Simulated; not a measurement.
Stress against strain in MgF$_{2}$

```xyz
6
Lattice="4.6213 0.0000 0.0000 0.0000 4.6213 0.0000 0.0000 0.0000 3.0159" Properties=species:S:1:pos:R:3 pbc="T T T"
Mg    0.0000    0.0000    0.0000
Mg    2.3106    2.3106    1.5079
F     1.3993    1.3993    0.0000
F     0.9113    3.7100    1.5079
F     3.2220    3.2220    0.0000
F     3.7100    0.9113    1.5079
```

Atom numbers follow the list: Mg1, Mg2, F3, F4, F5, F6.

The geometry is COD entry 9007534, unchecked; take it as a test cell.

The calculation used an electronic-structure code, DFT, LDA, all-electron LAPW, scalar-relativistic.

Settings: a Γ-centred 5×5×7 k mesh, Fermi–Dirac smearing of 0.02 eV, basis error target 1 meV/atom, no spin polarisation.

The strain is applied along the Cartesian axes of the cell as listed (γ is the engineering shear, twice εxy = εyz = εzx). Fractional coordinates are held (clamped ions).

σ is the change of stress from the unstrained cell, whose pressure is -2.96 GPa (positive in compression); in σ tension is positive, so slopes are stress–strain coefficients at that pressure.

Only quantities that a quadratic follows smoothly over the whole series are listed; rougher ones are left out.

```tsv
γ	σxy (GPa)	σyz (GPa)
-0.0300	-3.02	-2.04
-0.0200	-1.99	-1.34
0.0000	0.00	0.00
0.0100	0.96	0.63
0.0200	1.89	1.25
0.0300	2.81	1.85
```

(1) Fit the series and read off the stiffness at zero strain.

(2) One run, at γ = -0.0100, is withheld. Predict its row.

Answers

(1) Least-squares fits y = p0 + p1 x + p2 x² to the rows give σxy (GPa): p1 = 97.1, p2 = -120; σyz (GPa): p1 = 64.8, p2 = -100.

(2) The fits give -0.98, -0.66; the run gave -0.98, -0.66.

Cost: 7 timed runs behind this (inputs of 6 atoms) needed 19 to 32 s of wall time each (median 29 s), on 2 threads of various Arm Neoverse and Intel Xeon processors. Launch command: `dft run input.yaml --threads 2 --pin off --max-ram 8192MiB --backend cpu --events-out ev --progress --plain --runs-dir out`. The hosts were shared, so the times are rough. The program was a development build.
